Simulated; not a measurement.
# HfO2: Ge on a Hf site

Computed with an electronic-structure code, DFT PBE, scalar-relativistic, plane waves, PAW. Run with 420 eV cutoff, 2×2×2 k-mesh, shifted by half a step, Gaussian smearing of 0.01 eV, no spin polarisation.

Host crystal, relaxed:

```
Hf O
1.0
     5.16089    0.00000   -0.00537
     0.00000    5.21222    0.00000
    -0.89312    0.00000    5.27674
Hf O
4 8
Direct
  0.27573 0.45707 0.70837
  0.72427 0.95707 0.79163
  0.72427 0.54293 0.29163
  0.27573 0.04293 0.20837
  0.44918 0.74278 0.97666
  0.55082 0.24278 0.52334
  0.55082 0.25722 0.02334
  0.44918 0.75722 0.47666
  0.06713 0.32867 0.34840
  0.93287 0.82867 0.15160
  0.93287 0.67133 0.65160
  0.06713 0.17133 0.84840
```

Supercell of 24 atoms, rows in host cell vectors: -1 0 -1; 1 1 0; 1 -1 0. Atoms relax at the host's cell from a start displaced at random by 0.05 Å near the defect, so other minima may exist. The cell is small, so energies carry finite-size errors of tenths of an eV. The host's Kohn–Sham gap is 4.04 eV. Atoms are taken from and returned to the elements' standard states.

Spin-orbit coupling is left out, which matters for the bands and energies of heavy elements.

Defect: Ge on a Hf site at (0.276, 0.457, 0.708) of the host cell.

What is the formation energy of the neutral defect?

6.64 eV.

Does the neutral defect carry a moment, and how do its surroundings relax?

The neutral run had no spin polarisation, so a moment wasn't tested. The nearest neighbours before are 1 O at 2.05 Å, 1 O at 2.07 Å, 1 O at 2.15 Å, 1 O at 2.16 Å, 1 O at 2.17 Å, 2 O at 2.27 Å; after relaxation the atoms near the site are 1 O at 1.87 Å, 1 O at 1.88 Å, 2 O at 1.95 Å, 1 O at 2.00 Å, 1 O at 2.40 Å, 1 O at 2.83 Å; the largest move is 0.40 Å.

Run times: 5 of the runs behind this (inputs of 2 to 24 atoms) took 1.4 to 92 s of wall time each (median 16 s), on 1 to 4 threads of Arm Neoverse V1 or Intel Xeon Platinum 8259CL (Skylake/Cascade Lake), where recorded. Among them: PBE single point, 7.7 s on 4 threads; PBE relaxation, 92 s on 4 threads. Each time covers all that its run computed. Some machines were shared, so the times are rough. The program was a development build.
